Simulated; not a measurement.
# Sc2Si2O7: the cell at several levels of theory

An exercise on one series of results from a longer session: the logs are not shown, and one member is left open.

Program: an electronic-structure code. PAW datasets, plane waves, zero pressure. Calculated at 0 K for a non-magnetic cell.

## The system as given

The symmetry is C2/m (No. 12, monoclinic); conventional cell a = 6.560 Å, b = 8.580 Å, c = 4.740 Å, β = 103.1°, 11.81 Å³ an atom. Near Sc stand 6 O at 2.14–2.21 Å; near Si stand 4 O at 1.55–1.65 Å; near O stand 2 Si at 1.55 Å; near O stand 1 Si at 1.62 Å and 2 Sc at 2.14 Å; near O stand 1 Si at 1.65 Å and 2 Sc at 2.17–2.21 Å.

The structure in full:

```
CELL_PARAMETERS angstrom
3.28000 -4.29000 0.00000
3.28000 4.29000 0.00000
-1.07674 0.00000 4.61608
ATOMIC_POSITIONS crystal
Sc 0.70000 0.30000 0.50000
Sc 0.30000 0.70000 0.50000
Si 0.22200 0.22200 0.93600
Si 0.77800 0.77800 0.06400
O 0.00000 0.00000 0.00000
O 0.40300 0.40300 0.23300
O 0.59700 0.59700 0.76700
O 0.10000 0.40000 0.73100
O 0.60000 0.90000 0.26900
O 0.90000 0.60000 0.26900
O 0.40000 0.10000 0.73100
```

Set-up of the first run:

Input file input.yaml:

```yaml
crystal:
  lattice:
    - [3.28, -4.29, 0.0]
    - [3.28, 4.29, 0.0]
    - [-1.0767443201, 0.0, 4.6160829357]
  atoms:
    - { symbol: Sc, position: [0.7, 0.3, 0.5] }
    - { symbol: Sc, position: [0.3, 0.7, 0.5] }
    - { symbol: Si, position: [0.222, 0.222, 0.936] }
    - { symbol: Si, position: [0.778, 0.778, 0.064] }
    - { symbol: O, position: [0.0, 0.0, 0.0] }
    - { symbol: O, position: [0.403, 0.403, 0.233] }
    - { symbol: O, position: [0.597, 0.597, 0.767] }
    - { symbol: O, position: [0.1, 0.4, 0.731] }
    - { symbol: O, position: [0.6, 0.9, 0.269] }
    - { symbol: O, position: [0.9, 0.6, 0.269] }
    - { symbol: O, position: [0.4, 0.1, 0.731] }
kpoints:
  mp_grid: { grid: [4, 4, 6] }
hamiltonian:
  xc: pbe
scf:
  occupations: { method: fermi_dirac, width: 0.02 }
relax:
  f_tol: 0.005
  cell: {}
output:
  write_density: true
  write_potential: true
  elf: true
  volumetric_format: npy
```

Started as:

```console
> dft run input.yaml --threads 4 --pin off --max-ram 7372MiB --backend cpu --events-out ev --progress --plain --runs-dir out
```

Among the steps run: Relaxing with PBE; r2SCAN: cell and atoms; Relaxation with PBEsol; LDA: cell and atoms.

One of the session's tables, all rows but one given; the rest of the session is left out.

```
 level  a (Å)  b (Å)  c (Å)  volume (Å³/atom)
   PBE      ?      ?      ?                 ?
r2SCAN  6.514  8.499  4.688            11.504
PBEsol  6.479  8.489  4.696            11.453
   LDA  6.418  8.395  4.658            11.137
```

**Question.** Estimate the row for PBE.

As computed: a (Å): 6.552; b (Å): 8.578; c (Å): 4.734; volume (Å³/atom): 11.785. In the column «a (Å)» it is the highest.

**Reading.** From the start to the first minimum the volume moved by -0.2 %. LDA gives the smallest cell and PBE the largest; they differ by 5.8 % in volume, a mean of 1.9 % in length.

Wall times with 11 atoms in the input: PBEsol relaxation, 29 s; PBE relaxation, 32 s; LDA relaxation, 38 s; r2SCAN relaxation, 50 s. They ran on 4 threads of Arm Neoverse V1. This isn't a like-for-like benchmark. The hosts were shared, so the times are rough. The program was a development build.
